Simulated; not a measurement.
# ZrS: a tetragonal deformation path

One table from this session's results is given with a row withheld; the runs are named, their logs left out.

Method: DFT PBE, scalar-relativistic, plane waves, PAW.

1 further run of the same task is left out (set aside as unsound or not needed).

### The structure to begin with

Symmetry: P4/nmm, No. 129, tetragonal system. Conventional cell: a = 3.550 Å, b = 3.550 Å, c = 6.310 Å, α = 90.00°, β = 90.00°, γ = 90.00°. Zr (site symmetry 4mm) is surrounded by 4 S at 2.62 Å. S (site symmetry 4mm) has 4 Zr at 2.62 Å as nearest neighbours.

As a file:

```
Zr S
1.0
     3.55000    0.00000    0.00000
     0.00000    3.55000    0.00000
     0.00000    0.00000    6.31000
Zr S
2 2
Direct
  0.00000 0.50000 0.19000
  0.50000 0.00000 0.81000
  0.00000 0.50000 0.69000
  0.50000 0.00000 0.31000
```

The structure comes from the Crystallography Open Database.

Set-up of the first run:

Input file input.yaml:

```yaml
crystal:
  lattice:
    - [3.55, 0.0, 0.0]
    - [0.0, 3.55, 0.0]
    - [0.0, 0.0, 6.31]
  atoms:
    - { symbol: Zr, position: [0.0, 0.5, 0.19] }
    - { symbol: Zr, position: [0.5, 0.0, 0.81] }
    - { symbol: S, position: [0.0, 0.5, 0.69] }
    - { symbol: S, position: [0.5, 0.0, 0.31] }
basis:
  ecutwfc: 420
kpoints:
  mp_grid: { grid: [6, 6, 4] }
hamiltonian:
  xc: pbe
scf:
  occupations: { method: gaussian, width: 0.1 }
output:
  forces: true
  stress: true
  eigenvalues: true
```

On the command line:

```
dft run input.yaml --threads 1 --pin off --max-ram 1228MiB --backend cpu --events-out ev --progress --plain --runs-dir out
```

Steps of the session up to this table: A first look at the start; Zero of the scan; At ρ = 0.850; At ρ = 1.200; Point ρ = 0.920; Point ρ = 1.100.

One table of the session follows, with a row left open; its other results are not shown here.

Collected from the runs (energy zero: the undisturbed cell):

```
    ρ  ΔE (meV/atom)  pressure (GPa)
0.850            1.3           -11.4
0.920          -12.0            -9.7
1.000            0.0            -6.3
1.100              ?               ?
1.200          158.1             5.7
```

Q: Estimate the row for ρ = 1.100 from the others.

Worked estimate for «ΔE (meV/atom)». A straight line through the neighbours (1.000, 0.0) and (1.200, 158.1) gives 0.0 + (158.1 − 0.0) × (1.100 − 1.000) / (1.200 − 1.000) = 79.1; a parabola fitted to 3 rows on both sides gives 56.2.

The run gave: ΔE (meV/atom): 55.8; pressure (GPa): -0.8. In «ΔE (meV/atom)» the line misses by +23.3 and the parabola by +0.4.

Cost: 6 of the runs behind this (PBE single point; inputs of 4 atoms) needed 2.6 to 23 s of wall time each (median 14 s), on one thread (processor not recorded). The program was a development build.
